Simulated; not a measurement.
## Calculated with an electronic-structure code: MgTl, settings compared

The input file (plane waves):

```yaml
crystal:
  lattice:
    - [3.678064, 0.0, 0.0]
    - [0.0, 3.678064, 0.0]
    - [0.0, 0.0, 3.678064]
  atoms:
    - { symbol: Mg, position: [0.0, 0.0, 0.0] }
    - { symbol: Tl, position: [0.5, 0.5, 0.5] }
  symmetry: { tolerance: 0.0003 }
kpoints:
  mp_grid: { grid: [5, 5, 5], shift: [0, 0, 0] }
magnetization:
  spin_polarized: false
scf:
  occupations: { method: fermi_dirac }
hamiltonian:
  pseudopotentials: { kind: paw }
  xc: pbe
basis:
  ecutwfc: 420
output:
  forces: true
  stress: true
  eigenvalues: true
```

The command:

```bash
dft run input.yaml --threads 1 --pin off --max-ram 2560MiB --backend cpu --events-out ev --progress --plain --runs-dir out
```

Origin of the cell: a database entry, scaled a little.

The smearing width isn't typed, so it takes its default of 0.1 eV.

Output of this run (shortened):

```
Pseudopotentials: kind: paw
Pseudopotential: Mg, paw, valence charge 10, recommended cutoff 420 eV (normal), Mg.paw
Pseudopotential: Tl, paw, valence charge 13, recommended cutoff 420 eV (normal), Tl.paw
Functional definition: PBE
  exchange = pbe_x(kappa = kappa, mu = beta*pi^2/3)
  correlation = pbe_c(beta = beta)
Crystal: 2 atoms, lattice volume = 49.757 Å³
Basis set: ecut = 420 eV, 949 PW (Γ), exchange–correlation on 50×50×50 points (8 copies of the dense FFT grid, shifted against one another)
Bands: 16, of which v1, the nominal top of the filled ones, is band 12 counted from 1 (11 counted from 0)
Symmetry: 48 space group operations
Space group: Pm-3m (ITA 221), of the structure as read, at distance tolerance 1.1e-3 Å
k-points: 10 of 125
[… 4 lines left out …]
Initial density: superposition of atomic densities (neutral atoms: chi_scale 0, normalization atom), corrected by the library's trained network
Functional: x = pbe(κ = 0.804, μ = 0.219515), c = pbe(β = 0.066725)
SCF iter   1: F=—  HF=-13368.030427 eV  Δρ=1.68e-3  dr2=3.15e-3
SCF iter   2: F=—  HF=-13368.028489 eV  Δρ=6.20e-4  dr2=1.94e-4
SCF iter   3: F=—  HF=-13368.028478 eV  Δρ=1.81e-4  dr2=2.01e-5
SCF iter   4: F=—  HF=-13368.028536 eV  Δρ=5.87e-5  dr2=1.20e-6
SCF iter   5: F=-13368.028537 eV  HF=-13368.028537 eV  Δρ=8.35e-6  dr2=2.52e-8
SCF iter   6: F=-13368.028537 eV  HF=-13368.028537 eV  Δρ=2.84e-6  dr2=3.73e-9
SCF 1 converged in 6 iterations: F = -13368.028537 eV  dr2 = 3.73e-9
SCF converged after 6 iterations
Free energy (F): -13368.028537 eV
Harris-Foulkes:  -13368.028537 eV  (|F-HF|=2.03e-9)
Internal energy: -13368.013873 eV  (E = F + TS)
E sigma→0 (E₀):  -13368.021205 eV
Entropy (-TS):   -0.014665 eV (-7.332 meV/atom)
Fermi energy:    8.942029 eV
--- Per-component energies (eV) ---
  E_band       = -344.455229
  E_kinetic    = 409.282785
  E_local      = -2457.062330  (includes V_loc(G=0)·N_el)
  E_nonlocal   = 412.363317
  E_hartree    = 886.500059
  E_xc         = -259.395254
  E_vxc        = -179.312417  (∫ρ·V_xc dr)
  E_paw        = -10457.525238  (= ΣΔE_a)
  E_vpaw       = -302.727386  (= ΣTr[D̂ρ^β])
  E_aug_tail   = 0.000032  (compensation charges beyond the density's cutoff)
  E_ewald      = -1902.177244
  E_smearing   = -0.014665  (= −TS)
  Σ components = -13368.028537   (vs F -13368.028537, Δ=0.00e0)
--- Forces (eV/Å), atoms counted from 1 ---
  atom   1  Mg    -0.000000    -0.000000     0.000000
  atom   2  Tl     0.000000    -0.000000     0.000000
  max |Σ_I F_I| component: 0.0 eV/Å
--- Stress (GPa, compression-positive) ---
        0.475995       0.000000       0.000000
        0.000000       0.475995       0.000000
        0.000000       0.000000       0.475995
  P = ⅓ Tr σ = 0.4760 GPa (4.760 kbar)
```

The same input was run again with these changes:

1. `basis.xc_grid` default → 4; `scf.occupations.width` default → 0.1
2. `hamiltonian.pseudopotentials` { kind: paw } → { kind: nc }; `scf.convergence.dr2_threshold` default → 1.0e-11; `basis.ecutrho_ratio` default → 8
3. `scf.initial_density.chi_scale` default → 0.0
4. `crystal.atoms[0].symbol` Mg → MGx; `scf.max_iter` default → 80

| run | end | SCF iterations | P (GPa) | max force component (eV/Å) | moment (μB) | ΔE(σ→0) (meV/atom) |
| --- | --- | --- | --- | --- | --- | --- |
| base | converged | 6 | 0.48 | 0.000 | – | 0 |
| 1 | converged | 6 | 0.48 | 0.000 | – | 0.00 |
| 2 | converged | 10 | -0.30 | 0.000 | – | – |
| 3 | converged | 7 | 0.48 | 0.000 | – | 0.00 |
| 4 | input refused | 0 | – | – | – | – |

Energies are compared only where functional, datasets, charge and starting cell are the same.

Caveats of the base run: no moments, though an odd count or open d shells may carry them; no spin-orbit coupling, though heavy elements are present; the k mesh is coarse if the cell is a metal.

Run 2: the cutoff lies below the datasets' advice.

The base run took 0.58 s on 1 thread of Intel(R) Xeon(R) Platinum 8375C CPU @ 2.90GHz (Ice Lake), with other jobs on the host, peak memory 0.34 GiB, from the program's own first density.
